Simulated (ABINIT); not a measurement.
A calculation with ABINIT 10.8.3 (patched build) of CsAu (native input, structure from a POSCAR):

run.abi

```
# Pseudopotentials
pp_dirpath "./"
pseudos "Au.GGA_PBE-JTH.xml, Cs.GGA_PBE-JTH.xml"

# Structure
structure "poscar:POSCAR"
natom 2

# Plane-wave basis
ecut 20.0
pawecutdg 40.0

# k points
kptopt 1
ngkpt 6 6 6
nshiftk 1
shiftk 0.0 0.0 0.0

# Exchange and correlation
ixc 11

# Bands and occupations
nband 14
occopt 3
tsmear 0.00183747

# SCF cycle
nstep 100
tolvrs 1.0e-9

# Output
iomode 3
prtwf 0
prteig 0
prtebands 0
enunit 2
prtden 1
prtvha 1
prtvclmb 1
prtpot 1
```

The input POSCAR:

```
CsAu
1.0
    4.2580000000      0.0000000000      0.0000000000
    0.0000000000      4.2580000000      0.0000000000
    0.0000000000      0.0000000000      4.2580000000
Au Cs
1 1
Direct
    0.0000000000      0.0000000000      0.0000000000  Au
    0.5000000000      0.5000000000      0.5000000000  Cs
```

Potentials or basis: JTH PAW PBE v2.0.

Launch:

```sh
$ abinit run.abi > log 2>&1
```

**Question.** Write the same calculation in another form: ASE script, structure from a POSCAR.

**Answer.** As run:

Contents of run.py:

```python
import json, os
import numpy as np
from ase.units import GPa
from ase.calculators.abinit import Abinit, AbinitProfile
from ase.io import read

atoms = read('POSCAR')

profile = AbinitProfile(command='abinit', pp_paths=[os.path.abspath('pseudos')])
params = dict(
    pps='pawxml', xc='PBE',
    ecut=544.2277,
    pawecutdg=1088.4554,
    kptopt=1,
    ngkpt=[6, 6, 6],
    nshiftk=1,
    shiftk=[0.0, 0.0, 0.0],
    ixc=11,
    nband=14,
    occopt=3,
    tsmear=0.05,
    nstep=100,
    tolvrs=1e-09,
    prtwf=0,
    prtden=0,
)

atoms.calc = Abinit(profile=profile, directory='run', **params)
energy = atoms.get_potential_energy()
forces = atoms.get_forces()
stress = atoms.get_stress()
print(f'energy {energy:.6f} eV')
print('forces (eV/A)')
print(np.round(forces, 5))
print('stress (GPa, Voigt, tension positive)', np.round(stress / GPa, 4))
json.dump(dict(energy=energy, forces=forces.tolist(), stress=stress.tolist(), cell=atoms.cell.tolist(), frac=atoms.get_scaled_positions(wrap=False).tolist()), open('results.json', 'w'))
```

File POSCAR:

```
CsAu
1.0
    4.2580000000      0.0000000000      0.0000000000
    0.0000000000      4.2580000000      0.0000000000
    0.0000000000      0.0000000000      4.2580000000
Au Cs
1 1
Direct
    0.0000000000      0.0000000000      0.0000000000
    0.5000000000      0.5000000000      0.5000000000
```

Potentials or basis: JTH PAW PBE v2.0.

Command:

```console
$ python run.py
```

Both were run:

|  | native input, structure from a POSCAR | ASE script, structure from a POSCAR |
| --- | --- | --- |
| Pressure | 0.9 GPa | 0.9 GPa |
| Band gap on the k mesh | 0.95 eV, indirect (least direct gap 1.56 eV) | 0.95 eV, indirect (least direct gap 1.56 eV) |
| Valence electrons inside the program's atomic spheres | Au 9.46; Cs 5.38 | Au 9.46; Cs 5.38 |

Keys that steer only the numerical path or the files written may differ.

Caveat: spin-orbit coupling is left out, which moves the levels of the heavy elements.

Run times: of two timed runs behind this (PBE single point; inputs of 2 atoms), the shorter took 21 s of wall time and the longer 22 s, on one thread of Arm Neoverse V2. The hosts were shared with other jobs, which can slow a run.
